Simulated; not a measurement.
The system is CrBrO.

```
Br Cr O
1.0
     3.23200    0.00000    0.00000
     0.00000    3.86300    0.00000
     0.00000    0.00000    8.36000
Br Cr O
2 2 2
Direct
  0.50000 0.00000 0.68000
  0.00000 0.50000 0.32000
  0.00000 0.00000 0.89800
  0.50000 0.50000 0.10200
  0.50000 0.00000 0.03500
  0.00000 0.50000 0.96500
```

Program: an electronic-structure code. Alike in all runs: task band structure; potentials or basis built-in PAW; spin collinear, ferromagnetic start; cell as given; k mesh 8 × 7 × 4; smearing fermi-dirac 0.05 eV.

Task: Order these runs on this cell by their pressure, lowest first.
A. level r2SCAN; cutoff (eV) 500
B. level LDA; cutoff (eV) 420
C. level PBEsol; cutoff (eV) 420

Result: B (-2.8 GPa), C (1.0 GPa), A (3.9 GPa).

Caveats: only a ferromagnetic start was run, and an antiferromagnetic order may lie lower in energy; the PAW data sets come from PBE, with cores solved anew for the run's functional, which leaves a small shift of forces and pressure; the magnetic or orbital state may not be the lowest (some runs); this functional lacks dispersion, which binds the layers, so the pressure and a relaxed spacing across them are unreliable (some runs).

Runs at the PBE level aren't shown here.

Wall time of the runs with 6 atoms in the input: PBEsol band structure, 1.7 min; LDA band structure, 2.1 min; r2SCAN band structure, 3.9 min. They ran on 2 threads of Intel Xeon at 2.5 GHz (Skylake/Cascade Lake). Each time covers all that its run computed. The hosts were shared, and the program was a development build.
